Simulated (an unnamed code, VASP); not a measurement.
**BP in VASP and in the unnamed code**

POSCAR

```
BP
1.0
    0.0000000000      2.2682668123      2.2682668123
    2.2682668123      0.0000000000      2.2682668123
    2.2682668123      2.2682668123      0.0000000000
B P
1 1
Direct
    0.0227486466     -0.0227486466     -0.0227486466
    0.7420606070      0.7579393930      0.7579393930
```

The input INCAR.step1:

```
SYSTEM = BP
ALGO     = Normal         ! electronic algorithm
EDIFF    = 1E-4           ! SCF threshold, eV
ENCUT    = 520            ! plane-wave cutoff, eV
GGA      = PE             ! functional
ISMEAR   = 0              ! smearing method
LASPH    = .TRUE.         ! aspherical terms in the spheres
LCHARG   = .FALSE.        ! write CHGCAR
LREAL    = .FALSE.        ! projectors in reciprocal space
LWAVE    = .TRUE.         ! write WAVECAR
NBANDS   = 11             ! bands
NELM     = 100            ! most SCF steps
PREC     = Accurate       ! precision mode
SIGMA    = 0.05           ! smearing width, eV
```

Contents of INCAR.step2:

```
SYSTEM = BP
ALGO     = Normal         ! electronic algorithm
EDIFF    = 1E-6           ! SCF threshold, eV
ENCUT    = 520            ! plane-wave cutoff, eV
ISIF     = 2              ! what is computed and relaxed
ISMEAR   = 0              ! smearing method
ISTART   = 1            
LASPH    = .TRUE.         ! aspherical terms in the spheres
LCHARG   = .TRUE.         ! write CHGCAR
LELF     = .TRUE.         ! ELF
LMIXTAU  = .TRUE.       
LREAL    = .FALSE.        ! projectors in reciprocal space
LVHAR    = .TRUE.       
LWAVE    = .FALSE.        ! write WAVECAR
METAGGA  = R2SCAN         ! meta-GGA
NBANDS   = 11             ! bands
NELM     = 100            ! most SCF steps
PREC     = Accurate       ! precision mode
SIGMA    = 0.05           ! smearing width, eV
```

The input KPOINTS:

```
k-points
0
G
  10 10 10
  0 0 0
```

Input for the unnamed code:

```yaml
crystal:
  lattice:
    - [0.0, 2.2682668123, 2.2682668123]
    - [2.2682668123, 0.0, 2.2682668123]
    - [2.2682668123, 2.2682668123, 0.0]
  atoms:
    - { symbol: B, position: [0.0227486466, -0.0227486466, -0.0227486466] }
    - { symbol: P, position: [0.742060607, 0.757939393, 0.757939393] }
basis:
  ecutwfc: 520.0
kpoints:
  mp_grid: { grid: [10, 10, 10] }
hamiltonian:
  xc: r2scan
scf:
  occupations: { method: gaussian, width: 0.05 }
output:
  forces: true
  stress: true
  eigenvalues: true
```

Change from the starting cell: mode 4 frozen in at -0.103 Å and mode 6 at +0.000 Å (largest displacements).

Alike in both runs: task single point; functional r2SCAN; k mesh 10 × 10 × 10; occupations gaussian, width 0.05 eV; no spin polarisation.

|  | VASP | unnamed code |
| --- | --- | --- |
| version | VASP 6.6.1 | unnamed code |
| potentials or method | VASP PAW PBE potentials, release 64 (B, P) | scalar-relativistic, plane waves, PAW |
| plane-wave cutoff (eV) | 520 | 520 |
| valence electrons in the cell | 8 | 8 |

|  | VASP | unnamed code | unnamed code less VASP |
| --- | --- | --- | --- |
| gap on the k mesh at the Fermi level (eV) | 0.11 | 0.08 | -0.033 |
| least direct gap on the mesh (eV) | 1.75 | 1.72 | -0.033 |
| pressure (GPa) | 1.2 | 1.7 | +0.51 |
| largest component of the traceless stress (GPa) | 6.61 | 6.75 | +0.141 |
| rms of the force components (eV/Å) | 1.546 | 1.548 | +0.0019 |

Atom by atom the forces differ by 0.002 eV/Å (rms over components).

Caveats: the PAW data sets were made with another functional, which shifts forces and pressure a little (VASP). A k mesh can miss the band edges.

Time and hardware:

- unnamed code: 4 s of wall time on 1 thread of an Intel Xeon 6975P-C (Granite Rapids), started by `dft run input.yaml --threads 1 --pin off --max-ram 2048MiB --backend cpu --events-out ev --progress --plain --runs-dir out`.

Each time is that of a single run on a shared host, so it is rough. A run may also have computed things that aren't shown. The unnamed code was a development build. These times show the scale of the cost.
